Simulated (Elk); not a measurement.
**RbCl under changes of volume**

One of the cells (31.098 Å³/atom); the others are scaled copies at fixed shape and fractional positions:

```
CELL_PARAMETERS angstrom
3.96204 0.00000 0.00000
0.00000 3.96204 0.00000
0.00000 0.00000 3.96204
ATOMIC_POSITIONS crystal
Rb 0.00000 0.00000 0.00000
Cl 0.50000 0.50000 0.50000
```

Measurements of this composition are mostly on another form, of space group No. 225.

```yaml
Program: Elk 11.2.3 (patched build)
Functional: PBE
Potentials_or_basis: APW+lo converged
rgkmax: 10
k_mesh: 7 × 7 × 7
Occupations: fermi-dirac, width 0.05 eV
Spin: no spin polarisation
```

| volume (Å³/atom) | energy over the lowest point (meV/atom) | gap on the mesh (eV) |
| --- | --- | --- |
| 28.658 | ? | ? |
| 29.268 | 14.71 | 5.19 |
| 29.878 | 8.55 | 5.09 |
| 31.098 | 1.42 | 4.91 |
| 31.707 | 0.08 | 4.82 |
| 32.317 | 0.00 | 4.74 |

**Question.** What does the run at 28.658 Å³/atom give?

**Answer.** Energy over the lowest point 22.86 meV/atom; gap on the mesh 5.29 eV.

Worked out: A Birch-Murnaghan fit of order 3 (a polynomial in V^(-2/3)) to the other rows has its minimum at 32.05 Å³/atom with B0 = V·E''(V) = 16.4 GPa and B' = 5.1. It gives 22.89 meV/atom at 28.658 Å³/atom, against the run's 22.86. A straight line through the other rows of the gap, of slope -4.54 eV per unit of ln V, extrapolates to 5.28 eV, against the run's 5.29.

Energies are extrapolated to zero smearing.

Caveats: an odd mesh through Γ misses points on the zone boundary, where band edges often lie. Spin-orbit coupling on Rb is left out.

Cost: 6 timed runs behind this (PBE equation of state; inputs of 2 atoms) took 30 to 35 s of wall time each (median 32 s), on 4 threads of Arm Neoverse N1. Launch command: `OMP_NUM_THREADS=4 elk`. The hosts were shared with other jobs.
